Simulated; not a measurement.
# LaRuSi (LaSiRu-type): a single-point run

Aim: a sound single-point run of LaRuSi (LaSiRu-type). The structure is shown as the input types it.

Program: an electronic-structure code. Level of theory: Kohn-Sham DFT, with the functional, basis and potentials that each input names (as first typed). These are calculated values, not measurements.

**1. Starting point**

It takes space group P4/nmm (No. 129, tetragonal). The conventional cell has a = 4.253 Å, b = 4.253 Å, c = 7.181 Å, α = 90.00°, β = 90.00°, γ = 90.00°. La (site symmetry 4mm) has 4 Ru at 3.11 Å and 5 Si at 3.20 to 3.46 Å as nearest neighbours. Around Si (site symmetry 4mm) lie 4 Ru at 2.44 Å and 5 La at 3.20 to 3.46 Å. Ru (site symmetry -4m2) is surrounded by 4 Si at 2.44 Å.

As a file:

```
CELL_PARAMETERS angstrom
4.25306 0.00000 0.00000
0.00000 4.25306 0.00000
0.00000 0.00000 7.18102
ATOMIC_POSITIONS crystal
La 0.50000 0.00000 0.68393
La 0.00000 0.50000 0.31607
Si 0.50000 0.00000 0.16540
Si 0.00000 0.50000 0.83460
Ru 0.00000 0.00000 0.00000
Ru 0.50000 0.50000 0.00000
```

**2. Input and run**

The input, input.yaml:

```yaml
crystal:
  lattice:
    - [4.2530565164, 0.0, 0.0]
    - [0.0, 4.2530565164, 0.0]
    - [0.0, 0.0, 7.1810227172]
  atoms:
    - { symbol: La, position: [0.5, 0.0, 0.6839251089] }
    - { symbol: La, position: [0.0, 0.5, 0.3160748911] }
    - { symbol: Si, position: [0.5, 0.0, 0.1654047687] }
    - { symbol: Si, position: [0.0, 0.5, 0.8345952313] }
    - { symbol: Ru, position: [0.0, 0.0, 0.0] }
    - { symbol: Ru, position: [0.5, 0.5, 0.0] }
basis:
  ecutwfc: 420
  ecutrho_ratio: 4
kpoints:
  mp_grid: { grid: [8, 8, 4] }
hamiltonian:
  xc: pbe
  hubbard: { sites: [{ species: La, l: f, u_eff: 40.0 }] }
scf:
  occupations: { method: gaussian, width: 0.05 }
  max_iter: 75
output:
  forces: true
  stress: true
```

On the command line:

```bash
> dft run input.yaml --threads 4 --pin off --max-ram 8192MiB --backend cpu --events-out ev --progress --plain --runs-dir out
```

What happens when this is run?

This run ends as converged, with warnings (filled band counts differ across k points). That alone doesn't make the input a sound one.

The suspect setting: hamiltonian.hubbard.sites is [{species: La, l: f, u_eff: 40.0}]. A U of this value distorts the shell's occupations and the levels near the Fermi energy.

Run again and compare: delete hamiltonian.hubbard.sites.

Of two timed runs behind this (inputs of 6 atoms), the shorter took 8.2 s of wall time and the longer 33 s, on 4 threads of Arm Neoverse V1. For example: PBE single point, 33 s. The hosts were shared with other jobs. The program was a development build.
